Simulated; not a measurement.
# ZrPt3: what symmetry allows forces and stress to be

```xyz
4
Lattice="3.9543 -0.0052 -0.0399 -0.0052 3.9751 0.0052 -0.0399 0.0052 3.9543" Properties=species:S:1:pos:R:3 pbc="T T T"
Zr    0.0022    0.0255   -0.0022
Pt   -0.0692    1.9687    1.9197
Pt    1.9415    0.0175    1.9729
Pt    2.0346    1.9634    0.0293
```

The calculation used an electronic-structure code, DFT PBEsol, scalar-relativistic, plane waves, PAW.

Plane waves to 420 eV, a k mesh through Γ of 10×10×10 on the computed 4-atom cell and Gaussian smearing (0.10 eV); no spin polarisation.

This distorted cell has space group Cm, with 2 operations.

Problem. Without a calculation: in which directions can each atom feel a force?

Solution. A force must be left unchanged by every operation that keeps its atom in place, so it lies in the space that those operations leave fixed. Atoms that the group maps onto each other feel forces of one size.
```csv
atom,site symmetry,operations at the site,equivalent to atom,allowed force (Cartesian)
Zr1,m,2,1,"in the plane normal to (0.71, 0.00, 0.71)"
Pt2,1,1,2,any direction
Pt3,m,2,3,"in the plane normal to (0.71, 0.00, 0.71)"
Pt4,1,1,2,any direction
```

That leaves 7 independent force components of 12, tied by 2 conditions that the forces sum to zero, so 5 remain. A relaxation in this cell that keeps the symmetry moves the atoms in these directions alone.

Problem. And the stress tensor?

Solution. It must be invariant under the point group, which leaves 4 independent components: xx = zz. Further linear relations between components hold in this frame.

Problem. Do the computed values obey this?

Solution. Yes. Forces (eV/Å):
```
Zr1  0.162 -0.410 -0.162
Pt2  1.112  0.448  1.182
Pt3 -0.092 -0.486  0.092
Pt4 -1.182  0.448 -1.112
```

Stress (GPa, compression positive, xx yy zz yz xz xy): 9.76 6.70 9.76 -0.37 4.76 0.37. The program imposes the same operations on density, forces and stress, so this confirms the analysis and is no independent test of the calculation.

Spin–orbit coupling is left out, which can shift energies with elements as heavy as these.

Timing: the PBEsol single point behind this (4 atoms in its input) needed 47 s on one thread (processor not recorded). The program was a development build.
